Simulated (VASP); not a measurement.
Runs of VASP 6.6.1 on IrO2. The structure is cubic, space group Pa-3 (No. 205). The conventional cell has a = 4.876 Å, b = 4.876 Å, c = 4.876 Å, α = 90.00°, β = 90.00°, γ = 90.00°. Ir (site symmetry -3) has 6 O at 2.00 Å as nearest neighbours. Around O (site symmetry 3) lie 3 Ir at 2.00 Å. Measurements of this composition are mostly on another form, of space group No. 136.

```tsv
potentials or basis	k mesh	cutoff (eV)	smearing	gap on the mesh (eV)	pressure (GPa)
VASP PAW PBE potentials, release 64 (Ir, O)	6 × 6 × 6	520	gaussian 0.5 eV	none	0.9
VASP PAW PBE potentials, release 64 (Ir, O)	6 × 6 × 6	700	gaussian 0.1 eV	none	-0.1
VASP PAW PBE potentials, release 64 (Ir, O_h)	6 × 6 × 6	900	gaussian 0.1 eV	none	(a)
VASP PAW PBE potentials, release 64 (Ir, O)	10 × 10 × 10	520	gaussian 0.1 eV	none	0.2
```

Alike in all rows: task single point; level PBEsol; no spin polarisation; cell as given.

Q: Fill in the values left out.

A: (a) -0.6.

Caveats: the PAW data sets were made with another functional, which shifts forces and pressure a little; the cutoff is under 1.25 times the usual one of these potentials, so pressure, stress and relaxed cells hold a basis-set (Pulay) error (some runs).

A k mesh can miss the band edges, and the runs leave out spin-orbit coupling on Ir.

A gap of «none» marks a metal or a gap under the smearing width.

Time and hardware: 4 timed runs behind this (PBEsol single point; inputs of 12 atoms) took 66 s to 3 min of wall time each, on one MPI rank of Intel Xeon 6975P-C (Granite Rapids). Launch command: `mpirun -np 1 vasp_std > vasp.out`. The hosts were shared with other jobs, which can slow a run.
